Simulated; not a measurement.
What hybrid functionals make of Bi2TeO2

```yaml
crystal:
  lattice:
    - [0.00000, 6.36333, 2.82265]
    - [2.82259, 0.00000, 2.82265]
    - [2.82259, 6.36333, 0.00000]
  atoms:
    - { symbol: Bi, position: [0.65094, 0.34634, 0.65366] }
    - { symbol: Bi, position: [0.34634, 0.65094, 0.34906] }
    - { symbol: O, position: [0.24772, 0.24772, 0.25228] }
    - { symbol: O, position: [0.74772, 0.74772, 0.75228] }
    - { symbol: Te, position: [0.99728, 0.99728, 0.00272] }
```

All runs: unnamed code, plane waves and PAW, scalar-relativistic (no spin–orbit coupling), 6×6×6 k-mesh, Gaussian smearing of 0.05 eV, no spin polarisation. Semilocal reference PBE: gap zero (metallic on this mesh), pressure 2.1 GPa. The hybrids carry no U.

Q: What gap and pressure does r2SCANh give at this geometry?

A: Gap 0.58 eV, pressure -1.6 GPa.

Q: And the other functionals?

A: 
```tsv
functional	gap	pressure (GPa)	cutoff (eV)	core-seconds
HSE06-type hybrid with an exact-exchange fraction of 0.15 and a screening parameter of 0.3 Å⁻¹	0.09 eV	-0.2	420	630
HSE06 + D3(BJ)	0.37 eV	-5.6	420	680
r2SCANh	0.58 eV	-1.6	500	1000
HSE06-type hybrid with a screening parameter of 0.1 Å⁻¹	0.60 eV	-2.2	420	720
```

On shared hosts the hybrid runs at the reference's cutoff took roughly 24 to 27 times the core time of the semilocal one on the same mesh, with some more bands.

Caveats: core times come from shared hosts and scatter; gaps are read on a coarse mesh; stress loosely converged; the structure was taken from the Materials Project database, whose cells are computed, and wasn't matched to a measured crystal.

Hardware used for the timed runs behind this: 4 threads of Arm Neoverse V1. The machines were shared, and the program was a development build.
